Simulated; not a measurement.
## HfCo under pressure

Method: DFT PBEsol, scalar-relativistic, plane waves, PAW. Cutoff 420 eV, 14×14×14 k-points (Γ-centred), Fermi-Dirac smearing of 0.15 eV. No spin polarisation. Phonons by linear response, acoustic sum rule imposed.

Relaxed structure:
```cif
data_structure
_symmetry_space_group_name_H-M 'Pm-3m'
_symmetry_Int_Tables_number 221
_cell_length_a 3.1114
_cell_length_b 3.1114
_cell_length_c 3.1114
_cell_angle_alpha 90.000
_cell_angle_beta 90.000
_cell_angle_gamma 90.000
_cell_volume 30.12
loop_
_atom_site_label
_atom_site_type_symbol
_atom_site_symmetry_multiplicity
_atom_site_Wyckoff_symbol
_atom_site_fract_x
_atom_site_fract_y
_atom_site_fract_z
_atom_site_occupancy
Hf1 Hf 1 b 0.50000 0.50000 0.50000 1
Co1 Co 1 a 0.00000 0.00000 0.00000 1
```

In a metal, frequencies and elastic constants depend on the k mesh and the smearing, soft modes and shear constants most. Spin polarisation was left out, and a magnetic state may lie lower. Spin–orbit coupling is left out, which matters for heavy elements.

Problem. The cell is relaxed again at 8 and 25 GPa. How do volume, gap and optical modes at Γ (cm⁻¹, counted from the lowest optical one; a degenerate one stands once) change?

Solution.
|  | 0 GPa | 8 GPa | 25 GPa |
| --- | --- | --- | --- |
| V/V0 | 1.000 | 0.959 | 0.894 |
| gap (eV) | 0.00 | 0.00 | 0.00 |
| mode 1 | 171 | 188 | 218 |

Time and hardware: 3 timed runs behind this (PBEsol phonon) took 61 to 87 s of wall time each, on one thread of Arm Neoverse V1 or Arm Neoverse V2. Launch command: `dft run input.yaml --threads 1 --pin off --max-ram 3072MiB --backend cpu --events-out ev --progress --plain --runs-dir out`. The hosts were shared with other jobs. The program was a development build.
